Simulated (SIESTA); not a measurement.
Crystal: Sn2Pt.

```
Pt Sn
1.0
     0.00000    3.21250    3.21250
     3.21250    0.00000    3.21250
     3.21250    3.21250    0.00000
Pt Sn
1 2
Direct
  0.00000 0.00000 0.00000
  0.75000 0.75000 0.75000
  0.25000 0.25000 0.25000
```

- Program: SIESTA 5.4.2
- Task: relaxation of cell and atoms
- Functional: PBE
- Potentials or basis: SPMS 1.0 (PBE files) or PseudoDojo by element
- Basis: DZP (energy shift 0.003 Ry; two zetas on semicore shells)
- Grid cutoff: 800 Ry
- Energy shift: 0.003 Ry
- k mesh: 5 × 5 × 5
- Occupations: fermi-dirac, width 0.05 eV
- Spin: no spin polarisation

At the start: pressure 9.2 GPa; volume 22.10 Å³/atom.

Q: Where does the relaxation end?

A: Over 4 steps the energy falls by 49.9 meV/atom and the volume is 24.04 Å³/atom (+8.8 %); space group Fm-3m (No. 225, to 0.05 Å).

Step by step:
| step | energy change (eV) | largest force (eV/Å) | pressure (GPa) | volume (Å³) |
| --- | --- | --- | --- | --- |
| 1 | 0.0000 | 0.0000 | 9.19 | 66.31 |
| 2 | -0.1016 | 0.0000 | 5.02 | 68.63 |
| 3 | -0.1485 | 0.0000 | -0.44 | 72.46 |
| 4 | -0.1497 | 0.0000 | -0.07 | 72.13 |

Final structure:
```xyz
3
Lattice="0.0000 3.3040 3.3040 3.3040 0.0000 3.3040 3.3040 3.3040 0.0000" Properties=species:S:1:pos:R:3 pbc="T T T"
Pt    0.0000    0.0000    0.0000
Sn    4.9559    4.9559    4.9559
Sn    1.6520    1.6520    1.6520
```

Caveat: short orbitals over semicore shells can move pressures by several GPa; the basis of atomic orbitals isn't converged, which shifts pressures, moduli and gaps.

Timing: the PBE cell relaxation behind this (3 atoms in its input) took 3.9 min of wall time on one thread of Arm Neoverse V2. The command was `siesta < Sn2Pt.fdf > Sn2Pt.out 2>&1`. The host was shared with other jobs.
